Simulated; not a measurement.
# HfGeO4: a short molecular-dynamics run

Aim: set HfGeO4 (a database structure, 12 atoms, not relaxed) in motion for 30 steps of 1 fs under a Nosé-Hoover thermostat at 900 K, and see how temperature, energy and positions respond.

Program: an electronic-structure code. Level of theory: DFT PBE, plane waves, PAW, scalar-relativistic, no spin polarisation. These are calculated values, not measurements.

## 1. The structure to begin with

The cell holds 12 atoms (Ge2Hf2O8): a = 4.926 Å, b = 4.926 Å, c = 6.356 Å, α = 67.20°, β = 67.20°, γ = 90.00°.

As a file:

```xyz
12
Lattice="0.0000 4.9256 0.0000 4.9256 0.0000 0.0000 2.4628 2.4628 -5.3172" Properties=species:S:1:pos:R:3 pbc="T T T"
Ge    0.0000    0.0000    0.0000
Ge    2.4628    4.9256   -2.6586
Hf    2.4628    2.4628    0.0000
Hf    4.9256    2.4628   -2.6586
O     3.7819    3.3194   -4.4335
O     1.6063    1.3191   -1.7749
O     6.0694    6.5319   -4.4335
O     3.3194    3.6066   -1.7749
O     6.0694    4.0691   -3.5423
O     0.8566    3.6066   -0.8837
O     3.7819    5.7822   -3.5423
O     4.0691    1.3191   -0.8837
```

## 2. Molecular dynamics

Contents of input.yaml:

```yaml
crystal:
  lattice:
    - [0.0, 4.925646, 0.0]
    - [4.925646, 0.0, 0.0]
    - [2.462823, 2.462823, -5.317205]
  atoms:
    - { symbol: Ge, position: [0.0, 0.0, 0.0] }
    - { symbol: Ge, position: [0.75, 0.25, 0.5] }
    - { symbol: Hf, position: [0.5, 0.5, 0.0] }
    - { symbol: Hf, position: [0.25, 0.75, 0.5] }
    - { symbol: O, position: [0.257, 0.3509, 0.8338] }
    - { symbol: O, position: [0.1009, 0.1592, 0.3338] }
    - { symbol: O, position: [0.9092, 0.8153, 0.8338] }
    - { symbol: O, position: [0.5653, 0.507, 0.3338] }
    - { symbol: O, position: [0.493, 0.8991, 0.6662] }
    - { symbol: O, position: [0.6491, 0.0908, 0.1662] }
    - { symbol: O, position: [0.8408, 0.4347, 0.6662] }
    - { symbol: O, position: [0.1847, 0.743, 0.1662] }
kpoints:
  mp_grid: { grid: [3, 3, 3] }
magnetization:
  spin_polarized: false
scf:
  occupations: { method: gaussian, width: 0.001 }
hamiltonian:
  pseudopotentials: { kind: paw }
  xc: pbe
basis:
  ecutwfc: 420
md:
  timestep: 1.0
  n_steps: 30
  ensemble: nvt_nose_hoover
  temperature: 900.0
  initial_velocities: maxwell_boltzmann
  seed: 347230
```

The run is started by

```bash
> dft run input.yaml --threads 2 --pin off --max-ram 2560MiB --backend cpu --events-out ev --progress --plain --runs-dir out
```

Standard output:

```text
Warning: md: disabling space-group detection — thermal motion breaks the input geometry's symmetry, so no spatial operation reduces the k-mesh or symmetrises the density; time reversal is kept, so that k and −k are solved as one point where they differ and the mesh holds both, and exact exchange and, on two spinor components, a DFT+U term hold to it where the run has them: on two components no moment then forms, and a state that bears one, which a typed moment (crystal.atoms[].spin; refused beside efield: under a hybrid functional) reaches, can lie lower, under hf by electronvolts; crystal.symmetry.detect: false (a key that needs symmetry detection or time reversal refuses this as the deck is read) with time_reversal: false beside it drops time reversal too
Warning: RAYON_NUM_THREADS=2 ignored (pool sized by the plan → 2); use --threads N
Engine: dft, aarch64-unknown-linux-gnu
Pseudopotentials: kind: paw
Pseudopotential: Ge, paw, valence charge 14, recommended cutoff 420 eV (normal), Ge.paw
Pseudopotential: Hf, paw, valence charge 26, recommended cutoff 420 eV (normal), Hf.paw
Pseudopotential: O, paw, valence charge 6, recommended cutoff 420 eV (normal), O.paw
Functional definition: PBE
  parameter kappa = 0.804
  parameter beta = 0.06672455060314922
  exchange = pbe_x(kappa = kappa, mu = beta*pi^2/3)
  correlation = pbe_c(beta = beta)
Crystal: 12 atoms, lattice volume = 129.006 Å³
Basis set: ecut = 420 eV, 2557 PW (Γ), exchange–correlation on 72×72×90 points (8 copies of the dense FFT grid, shifted against one another)
Bands: 77, of which v1, the nominal top of the filled ones, is band 64 counted from 1 (63 counted from 0)
Symmetry: 1 space group operations
k-points: 14 of 27 (time reversal used)
Non-local potential: Ge, projectors of the file, l = 0: 2, l = 1: 2, l = 2: 3, l = 3: 1
Non-local potential: Hf, projectors of the file, l = 0: 3, l = 1: 2, l = 2: 2, l = 3: 3
Non-local potential: O, projectors of the file, l = 0: 2, l = 1: 2, l = 2: 1
PAW form: soft (Blöchl's): semilocal exchange-correlation on the pseudo side does not see the compensation charge
PAW one-centre angular grid: Ge, 590 points (default); XC on 64 Gauss nodes
PAW one-centre angular grid: Hf, 590 points (default); XC on 64 Gauss nodes
PAW one-centre angular grid: O, 110 points (default); XC on 64 Gauss nodes
Initial density: superposition of atomic densities (neutral atoms: chi_scale 0, normalization atom), corrected by the library's trained network
Initial wavefunctions: pseudopotential atomic-orbital guess
Functional: x = pbe(κ = 0.804, μ = 0.2195149727645171), c = pbe(β = 0.06672455060314922)
SCF iter   1: F=—  HF=-44582.827508 eV  |F-HF|=—  |Δ(HF+E_count)|=         —  Δρ=1.79e-3  dr2=8.87e-4  ethr=1.77e-3  ⟨swp⟩=6.0  Hψ=3449  notcnv=0  defer=54
preconditioner: auto → Resta (q_TF=auto, 2.725 Å⁻¹)  ε∞=4.6  [insulator: Δε(μ)=3.937 eV  Ē_g=19.163 eV  σ=0.001 eV  W_gap=1.00  n_scr=36 (ndim 8)  ℏωp=36.4 eV  f_vac=0.032  D(μ)=0.00/eV (n_scr^D=0)  ε∞_Penn≈4.6]
SCF iter   2: F=—  HF=-44582.829486 eV  |F-HF|=—  |Δ(HF+E_count)|=   1.98e-3  Δρ=9.88e-4  dr2=2.78e-4  ethr=6.93e-7  ⟨swp⟩=3.1  Hψ=2794  notcnv=0  defer=92
SCF iter   3: F=—  HF=-44582.830362 eV  |F-HF|=—  |Δ(HF+E_count)|=   8.76e-4  Δρ=2.61e-4  dr2=4.96e-5  ethr=2.17e-7  ⟨swp⟩=3.0  Hψ=1992  notcnv=0  defer=92
SCF iter   4: F=—  HF=-44582.830317 eV  |F-HF|=—  |Δ(HF+E_count)|=   4.50e-5  Δρ=7.58e-5  dr2=3.69e-6  ethr=3.87e-8  ⟨swp⟩=2.0  Hψ=1972  notcnv=0  defer=92
SCF iter   5: F=—  HF=-44582.830318 eV  |F-HF|=—  |Δ(HF+E_count)|=   5.63e-7  Δρ=3.79e-5  dr2=1.03e-6  ethr=2.88e-9  ⟨swp⟩=2.0  Hψ=1964  notcnv=0  defer=92
SCF iter   6: F=—  HF=-44582.830319 eV  |F-HF|=—  |Δ(HF+E_count)|=   1.32e-6  Δρ=1.26e-5  dr2=1.55e-7  ethr=8.06e-10  ⟨swp⟩=2.0  Hψ=1834  notcnv=0  defer=92
SCF iter   7: F=—  HF=-44582.830319 eV  |F-HF|=—  |Δ(HF+E_count)|=   1.04e-7  Δρ=4.12e-6  dr2=1.35e-8  ethr=1.21e-10  ⟨swp⟩=2.0  Hψ=1882  notcnv=0  defer=92
SCF iter   8: F=-44582.830319 eV  HF=-44582.830319 eV  |F-HF|=1.01e-9  |Δ(HF+E_count)|=   1.51e-8  Δρ=1.81e-6  dr2=3.52e-9  ethr=9.37e-12  ⟨swp⟩=4.0  Hψ=3296  notcnv=0
SCF 1 converged in 8 iterations: F = -44582.830319 eV  dr2 = 3.52e-9
md step     0: t =     0.00 fs  T =   900.0 K  F+E_penalty+E_count = -44582.83031917 eV  E_kin = 1.279674 eV  conserved = -44581.55064518 eV  (8 SCF iters)
[... from here on, the SCF cycles and remarks between the steps are left out, and one step in 2 is shown ...]
md step     1: t =     1.00 fs  T =   893.5 K  F+E_penalty+E_count = -44582.82105749 eV  E_kin = 1.270422 eV  conserved = -44581.55063529 eV  (8 SCF iters)
md step     3: t =     3.00 fs  T =   839.3 K  F+E_penalty+E_count = -44582.74380789 eV  E_kin = 1.193364 eV  conserved = -44581.55045653 eV  (8 SCF iters)
md step     5: t =     5.00 fs  T =   738.2 K  F+E_penalty+E_count = -44582.59956284 eV  E_kin = 1.049574 eV  conserved = -44581.55007759 eV  (4 SCF iters)
md step     7: t =     7.00 fs  T =   607.3 K  F+E_penalty+E_count = -44582.41270948 eV  E_kin = 0.863440 eV  conserved = -44581.54956031 eV  (3 SCF iters)
md step     9: t =     9.00 fs  T =   469.6 K  F+E_penalty+E_count = -44582.21604558 eV  E_kin = 0.667672 eV  conserved = -44581.54902299 eV  (3 SCF iters)
md step    11: t =    11.00 fs  T =   348.7 K  F+E_penalty+E_count = -44582.04320806 eV  E_kin = 0.495734 eV  conserved = -44581.54861349 eV  (3 SCF iters)
md step    13: t =    13.00 fs  T =   262.3 K  F+E_penalty+E_count = -44581.91969276 eV  E_kin = 0.372963 eV  conserved = -44581.54844328 eV  (3 SCF iters)
md step    15: t =    15.00 fs  T =   218.2 K  F+E_penalty+E_count = -44581.85636329 eV  E_kin = 0.310199 eV  conserved = -44581.54852163 eV  (3 SCF iters)
md step    17: t =    17.00 fs  T =   213.1 K  F+E_penalty+E_count = -44581.84869185 eV  E_kin = 0.303051 eV  conserved = -44581.54876399 eV  (3 SCF iters)
md step    19: t =    19.00 fs  T =   236.9 K  F+E_penalty+E_count = -44581.88171180 eV  E_kin = 0.336789 eV  conserved = -44581.54904744 eV  (3 SCF iters)
md step    21: t =    21.00 fs  T =   276.8 K  F+E_penalty+E_count = -44581.93739236 eV  E_kin = 0.393606 eV  conserved = -44581.54927744 eV  (3 SCF iters)
md step    23: t =    23.00 fs  T =   322.4 K  F+E_penalty+E_count = -44582.00052271 eV  E_kin = 0.458435 eV  conserved = -44581.54941928 eV  (3 SCF iters)
md step    25: t =    25.00 fs  T =   366.7 K  F+E_penalty+E_count = -44582.06115094 eV  E_kin = 0.521374 eV  conserved = -44581.54948632 eV  (2 SCF iters)
md step    27: t =    27.00 fs  T =   405.9 K  F+E_penalty+E_count = -44582.11405299 eV  E_kin = 0.577191 eV  conserved = -44581.54951201 eV  (3 SCF iters)
md step    29: t =    29.00 fs  T =   438.6 K  F+E_penalty+E_count = -44582.15694169 eV  E_kin = 0.623563 eV  conserved = -44581.54952126 eV  (2 SCF iters)
md step    30: t =    30.00 fs  T =   452.2 K  F+E_penalty+E_count = -44582.17433530 eV  E_kin = 0.642901 eV  conserved = -44581.54952138 eV  (8 SCF iters)
SCF converged after 8 iterations
Free energy (F): -44582.174335 eV
Harris-Foulkes:  -44582.174335 eV  (|F-HF|=1.27e-9)
Internal energy: -44582.174335 eV  (E = F + TS)
E sigma→0 (E₀):  -44582.174335 eV
Fermi energy:    13.686858 eV
--- Per-component energies (eV) ---
  E_band       = -270.460791
  E_kinetic    = 2463.122213
  E_local      = -17911.394545  (includes V_loc(G=0)·N_el)
  E_nonlocal   = -1253.157432
  E_hartree    = 7959.460210
  E_xc         = -1337.578559
  E_vxc        = -1410.704879  (∫ρ·V_xc dr)
  E_paw        = -19169.307780  (= ΣΔE_a)
  E_vpaw       = 1922.732509  (= ΣTr[D̂ρ^β])
  E_aug_tail   = 0.020198  (compensation charges beyond the density's cutoff)
  E_ewald      = -15333.338641
  E_smearing   = -0.000000  (= −TS)
  E_closure    = 0.000000  (closes the sum)
  Σ components = -44582.174335   (vs F -44582.174335, Δ=0.00e0)
--- Forces (eV/Å), atoms counted from 1 ---
  atom   1  Ge    -0.18405919    -0.44438398    -0.73561387
  atom   2  Ge     1.29223215    -0.84850031     0.27297428
  atom   3  Hf    -0.28878909    -0.29419078     0.46818285
  atom   4  Hf    -0.86302991     0.04794410     0.21643571
  atom   5  O      0.14265316     1.00993227    -0.34939691
  atom   6  O      1.26789847    -1.09471676    -0.58725658
  atom   7  O      1.10004656     1.07367796     0.26209587
  atom   8  O     -1.89991073    -0.22204081     0.16473093
  atom   9  O     -0.05562961    -0.51325095    -0.23751649
  atom  10  O      0.55260543     0.69418841     0.12686548
  atom  11  O     -0.37520522     1.09817839     0.24811178
  atom  12  O     -0.68880491    -0.50684849     0.15034690
  max |Σ_I F_I| component: 4.01e-5 eV/Å
--- MD trajectory: 30 steps, t = 0.0 → 30.0 fs ---
  final state: T = 452.2 K   F+E_penalty+E_count = -44582.17433530 eV   E_kin = 0.642901 eV
  conserved energy: peak-to-peak 2.202e-3 eV (1.835e-4 eV/atom) over 30.0 fs
```

Wall time 4.5 min (2 threads of an Arm CPU, shared host); peak memory 0.54 GiB.

## 3. What the atoms did

The trajectory, every 2 steps (energies from step 0); msd is the mean square displacement from the start, the centre of mass held:

```csv
time (fs),T (K),potential energy change (meV/atom),conserved energy change (meV/atom),msd O (Å²),msd Ge (Å²),msd Hf (Å²)
0.0,900,0.0,0.00,0.000,0.000,0.000
2.0,873,3.2,0.01,0.001,0.000,0.000
4.0,794,12.6,0.03,0.002,0.000,0.000
6.0,675,26.7,0.07,0.005,0.001,0.000
8.0,538,43.1,0.11,0.008,0.002,0.000
10.0,406,58.8,0.15,0.012,0.002,0.000
12.0,300,71.3,0.18,0.015,0.003,0.000
14.0,235,79.2,0.18,0.018,0.004,0.000
16.0,211,82.0,0.17,0.021,0.004,0.000
18.0,222,80.8,0.14,0.022,0.005,0.000
20.0,256,76.9,0.12,0.023,0.005,0.000
22.0,299,71.8,0.11,0.024,0.005,0.000
24.0,345,66.6,0.10,0.024,0.005,0.000
26.0,387,61.8,0.10,0.023,0.005,0.000
28.0,423,57.8,0.09,0.023,0.005,0.000
30.0,452,54.7,0.09,0.022,0.005,0.000
```

time (fs), T (K) and a bar:
```
      0.0        900 ##############################
      1.0        893 ##############################
      3.0        839 ###########################
      4.0        794 #########################
      5.0        738 #######################
      7.0        607 #################
      8.0        538 ##############
      9.0        470 ###########
     10.0        406 ########
     12.0        300 ####
     13.0        262 ##
     14.0        235 #
     16.0        211 
     17.0        213 
     18.0        222 
     20.0        256 ##
     21.0        277 ###
     22.0        299 ####
     23.0        322 #####
     25.0        367 #######
     26.0        387 ########
     27.0        406 ########
     29.0        439 ##########
     30.0        452 ##########
```

## 4. Frames from the trajectory

Extended XYZ, with forces in eV/Å:

```xyz
12
Lattice="0.000 4.926 0.000 4.926 0.000 0.000 2.463 2.463 -5.317" Properties=species:S:1:pos:R:3:forces:R:3 pbc="T T T" time_fs=4.0 T=794 dE=0.1515
Ge   -0.007   -0.007    0.013    0.319    0.223   -0.792
Ge    2.453    4.941   -2.641    0.114   -0.362   -1.377
Hf    2.462    2.462   -0.003   -0.086   -0.078    0.212
Hf    4.929    2.465   -2.659   -0.284    0.003   -0.262
O     3.768    3.272   -4.418    0.353    0.343   -0.384
O     1.619    1.305   -1.791   -0.413    0.662    0.300
O     6.091    6.535   -4.457   -0.657   -0.420    0.308
O     3.344    3.674   -1.812    0.212   -0.983    0.687
O     6.045    4.061   -3.559    0.466    0.233    0.558
O     0.864    3.567   -0.874   -0.225    0.490   -0.003
O     3.807    5.732   -3.570   -0.178    0.406    0.562
O     4.067    1.362   -0.881    0.380   -0.518    0.190
12
Lattice="0.000 4.926 0.000 4.926 0.000 0.000 2.463 2.463 -5.317" Properties=species:S:1:pos:R:3:forces:R:3 pbc="T T T" time_fs=8.0 T=538 dE=0.5169
Ge   -0.014   -0.013    0.025    0.648    0.434   -1.467
Ge    2.443    4.956   -2.626    0.327   -0.763   -2.574
Hf    2.461    2.460   -0.006   -0.139   -0.129    0.410
Hf    4.932    2.466   -2.660   -0.504    0.016   -0.437
O     3.758    3.228   -4.407    0.620    0.622   -0.515
O     1.628    1.297   -1.804   -0.807    1.291    0.718
O     6.106    6.535   -4.477   -1.243   -0.783    0.730
O     3.370    3.733   -1.842    0.435   -1.784    1.354
O     6.025    4.055   -3.571    0.836    0.337    0.863
O     0.869    3.532   -0.865   -0.376    0.914   -0.183
O     3.830    5.686   -3.593   -0.415    0.792    0.919
O     4.069    1.400   -0.876    0.617   -0.946    0.182
12
Lattice="0.000 4.926 0.000 4.926 0.000 0.000 2.463 2.463 -5.317" Properties=species:S:1:pos:R:3:forces:R:3 pbc="T T T" time_fs=11.0 T=349 dE=0.7871
Ge   -0.018   -0.017    0.031    0.769    0.506   -1.819
Ge    2.436    4.966   -2.619    0.529   -1.079   -3.114
Hf    2.461    2.459   -0.008   -0.161   -0.158    0.519
Hf    4.933    2.467   -2.661   -0.627    0.025   -0.500
O     3.754    3.198   -4.402    0.761    0.787   -0.541
O     1.630    1.299   -1.810   -0.934    1.544    0.903
O     6.110    6.530   -4.488   -1.470   -0.894    0.938
O     3.393    3.766   -1.856    0.438   -2.084    1.636
O     6.016    4.052   -3.575    1.032    0.340    0.996
O     0.871    3.511   -0.859   -0.420    1.167   -0.293
O     3.845    5.656   -3.605   -0.595    1.035    1.109
O     4.073    1.423   -0.871    0.678   -1.189    0.167
12
Lattice="0.000 4.926 0.000 4.926 0.000 0.000 2.463 2.463 -5.317" Properties=species:S:1:pos:R:3:forces:R:3 pbc="T T T" time_fs=15.0 T=218 dE=0.9740
Ge   -0.022   -0.022    0.037    0.643    0.406   -2.009
Ge    2.428    4.978   -2.615    0.803   -1.397   -3.172
Hf    2.460    2.458   -0.011   -0.179   -0.196    0.590
Hf    4.935    2.469   -2.663   -0.750    0.027   -0.497
O     3.756    3.166   -4.399    0.844    0.948   -0.518
O     1.625    1.314   -1.810   -0.717    1.364    0.853
O     6.103    6.516   -4.495   -1.314   -0.709    0.987
O     3.426    3.792   -1.862    0.086   -1.979    1.666
O     6.011    4.052   -3.571    1.176    0.276    1.032
O     0.869    3.493   -0.854   -0.376    1.406   -0.344
O     3.860    5.626   -3.611   -0.810    1.254    1.238
O     4.086    1.443   -0.864    0.594   -1.401    0.174
12
Lattice="0.000 4.926 0.000 4.926 0.000 0.000 2.463 2.463 -5.317" Properties=species:S:1:pos:R:3:forces:R:3 pbc="T T T" time_fs=19.0 T=237 dE=0.9486
Ge   -0.025   -0.026    0.038    0.285    0.131   -1.901
Ge    2.422    4.986   -2.617    1.021   -1.478   -2.580
Hf    2.459    2.456   -0.013   -0.205   -0.241    0.592
Hf    4.937    2.471   -2.665   -0.838    0.020   -0.410
O     3.765    3.142   -4.401    0.789    1.041   -0.478
O     1.614    1.342   -1.802   -0.117    0.664    0.501
O     6.083    6.495   -4.492   -0.698   -0.198    0.824
O     3.460    3.800   -1.852   -0.571   -1.471    1.393
O     6.018    4.054   -3.558    1.150    0.156    0.898
O     0.864    3.488   -0.851   -0.216    1.503   -0.264
O     3.867    5.607   -3.605   -0.942    1.332    1.205
O     4.103    1.450   -0.854    0.343   -1.459    0.220
12
Lattice="0.000 4.926 0.000 4.926 0.000 0.000 2.463 2.463 -5.317" Properties=species:S:1:pos:R:3:forces:R:3 pbc="T T T" time_fs=22.0 T=299 dE=0.8615
Ge   -0.027   -0.028    0.036    0.018   -0.097   -1.684
Ge    2.419    4.991   -2.622    1.135   -1.390   -1.889
Hf    2.458    2.455   -0.014   -0.236   -0.277    0.568
Hf    4.937    2.472   -2.667   -0.884    0.016   -0.293
O     3.777    3.131   -4.406    0.663    1.070   -0.454
O     1.604    1.368   -1.793    0.416    0.019    0.152
O     6.064    6.478   -4.485   -0.107    0.264    0.648
O     3.483    3.796   -1.835   -1.096   -1.022    1.086
O     6.031    4.056   -3.542    0.989    0.027    0.687
O     0.859    3.495   -0.852   -0.033    1.454   -0.142
O     3.867    5.601   -3.592   -0.944    1.310    1.063
O     4.119    1.446   -0.846    0.078   -1.374    0.258
12
Lattice="0.000 4.926 0.000 4.926 0.000 0.000 2.463 2.463 -5.317" Properties=species:S:1:pos:R:3:forces:R:3 pbc="T T T" time_fs=26.0 T=387 dE=0.7416
Ge   -0.029   -0.032    0.031   -0.182   -0.327   -1.273
Ge    2.416    4.994   -2.633    1.238   -1.151   -0.830
Hf    2.456    2.453   -0.015   -0.278   -0.310    0.522
Hf    4.937    2.474   -2.669   -0.906    0.024   -0.070
O     3.799    3.126   -4.416    0.419    1.063   -0.420
O     1.595    1.402   -1.780    0.998   -0.701   -0.279
O     6.037    6.458   -4.469    0.613    0.792    0.430
O     3.503    3.783   -1.804   -1.645   -0.526    0.630
O     6.056    4.060   -3.515    0.567   -0.210    0.275
O     0.852    3.515   -0.853    0.258    1.191    0.032
O     3.858    5.604   -3.567   -0.768    1.215    0.723
O     4.140    1.430   -0.833   -0.315   -1.059    0.260
12
Lattice="0.000 4.926 0.000 4.926 0.000 0.000 2.463 2.463 -5.317" Properties=species:S:1:pos:R:3:forces:R:3 pbc="T T T" time_fs=30.0 T=452 dE=0.6560
Ge   -0.032   -0.036    0.023   -0.184   -0.444   -0.736
Ge    2.416    4.995   -2.646    1.292   -0.849    0.273
Hf    2.455    2.450   -0.016   -0.289   -0.294    0.468
Hf    4.937    2.476   -2.672   -0.863    0.048    0.216
O     3.824    3.130   -4.431    0.143    1.010   -0.349
O     1.595    1.430   -1.769    1.268   -1.095   -0.587
O     6.017    6.445   -4.450    1.100    1.074    0.262
O     3.508    3.765   -1.766   -1.900   -0.222    0.165
O     6.086    4.061   -3.485   -0.056   -0.513   -0.238
O     0.848    3.547   -0.854    0.553    0.694    0.127
O     3.842    5.619   -3.535   -0.375    1.098    0.248
O     4.159    1.403   -0.817   -0.689   -0.507    0.150
```

## 5. What came out

| quantity | value |
| --- | --- |
| length | 30 steps of 1 fs |
| temperature, first and last step | 900 and 452 K |
| temperature, second half | mean 317 K, from 211 to 452 K |
| potential energy, second half | +70 meV/atom from the start |
| largest change of the conserved energy | 0.18 meV/atom |
| mean square displacement, second half | O 0.023, Ge 0.005, Hf 0.000 Å² |

Against a set 900 K the second half averages 317 K, going from 218 to 452 K over that half; 70 meV/atom has gone into potential energy, and a thermostat that acts over some 100 fs has not made it up in 30 fs. The conserved energy strays from its start by at most 0.18 meV/atom, 0.3 % of the mean kinetic energy, which is good for a step of 1 fs. The farthest move is 0.26 Å, against a mean nearest distance of 1.8 Å at the start: no atom has changed site so far. Settings off the usual here: scf.occupations.width. Averages from a run of 30 fs with 12 atoms are rough. The k-mesh is coarse.
